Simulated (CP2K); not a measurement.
Input of a CP2K 2026.2 run:

ytl_scf.inp

```
&GLOBAL
  PROJECT ytl_scf
  RUN_TYPE ENERGY_FORCE
  PRINT_LEVEL LOW
&END GLOBAL
&FORCE_EVAL
  METHOD QS
  STRESS_TENSOR ANALYTICAL
  &DFT
    BASIS_SET_FILE_NAME BASIS_MOLOPT_UZH
    POTENTIAL_FILE_NAME POTENTIAL_UZH
    &MGRID
      CUTOFF 450
      REL_CUTOFF 60
      NGRIDS 5
    &END MGRID
    &QS
      METHOD GPW
      EPS_DEFAULT 1.0E-10
    &END QS
    &KPOINTS
      SCHEME MONKHORST-PACK 7 7 7
      GAMMA_CENTERED T
      SYMMETRY T
      SYMMETRY_BACKEND SPGLIB
    &END KPOINTS
    &SCF
      SCF_GUESS ATOMIC
      EPS_SCF 1.0E-6
      MAX_SCF 100
      ADDED_MOS 13
      CHOLESKY OFF
      EPS_EIGVAL 1.0E-7
      &DIAGONALIZATION ON
        ALGORITHM STANDARD
      &END DIAGONALIZATION
      &MIXING ON
        METHOD BROYDEN_MIXING
        ALPHA 0.4
        BETA 1.5
        NBUFFER 8
      &END MIXING
      &SMEAR ON
        METHOD GAUSSIAN
        SIGMA [eV] 0.05
      &END SMEAR
    &END SCF
    &XC
      &XC_FUNCTIONAL
        &GGA_X_PBE
        &END GGA_X_PBE
        &GGA_C_PBE
        &END GGA_C_PBE
      &END XC_FUNCTIONAL
    &END XC
    &PRINT
      &KPOINTS ON
      &END KPOINTS
      &MULLIKEN ON
      &END MULLIKEN
      &MO ON
        ENERGIES T
        OCCUPATION_NUMBERS T
        &EACH
          QS_SCF 0
        &END EACH
        ADD_LAST NUMERIC
      &END MO
    &END PRINT
  &END DFT
  &SUBSYS
    &CELL
      A 3.7510000000 0.0000000000 0.0000000000
      B 0.0000000000 3.7510000000 0.0000000000
      C 0.0000000000 0.0000000000 3.7510000000
      PERIODIC XYZ
    &END CELL
    &COORD
      Tl  0.0000000000 0.0000000000 0.0000000000
      Y   1.8755000000 1.8755000000 1.8755000000
    &END COORD
    &KIND Tl
      BASIS_SET TZVP-MOLOPT-PBE-GTH-q13
      POTENTIAL GTH-PBE-q13
    &END KIND
    &KIND Y
      BASIS_SET TZVP-MOLOPT-PBE-GTH-q11
      POTENTIAL GTH-PBE-q11
    &END KIND
    &PRINT
      &ATOMIC_COORDINATES ON
      &END ATOMIC_COORDINATES
      &CELL ON
      &END CELL
    &END PRINT
  &END SUBSYS
  &PRINT
    &FORCES ON
    &END FORCES
    &STRESS_TENSOR ON
    &END STRESS_TENSOR
  &END PRINT
&END FORCE_EVAL
```

Potentials or basis: POTENTIAL_UZH Tl GTH-PBE-q13, Y GTH-PBE-q11; TZVP-MOLOPT-PBE-GTH basis.

The run is started by

```console
$ OMP_NUM_THREADS=1 cp2k.psmp -i ytl_scf.inp -o ytl_scf.out
```

Task: Predict the band gap on the k mesh.

Result: None (metal or under the smearing width).

Task: Estimate the pressure.

Result: 2.5 GPa.

Task: What does it give for the Mulliken charges?

Result: Tl -0.46; Y +0.46 e.

Caveat: the basis of atomic orbitals isn't converged, which shifts pressures, moduli and gaps. Spin-orbit coupling is left out, which matters for the levels of Tl.

Run time: the PBE single point behind this (2 atoms in its input) took 65 s of wall time on one thread of Arm Neoverse V1. The host was shared with other jobs, which can slow a run.
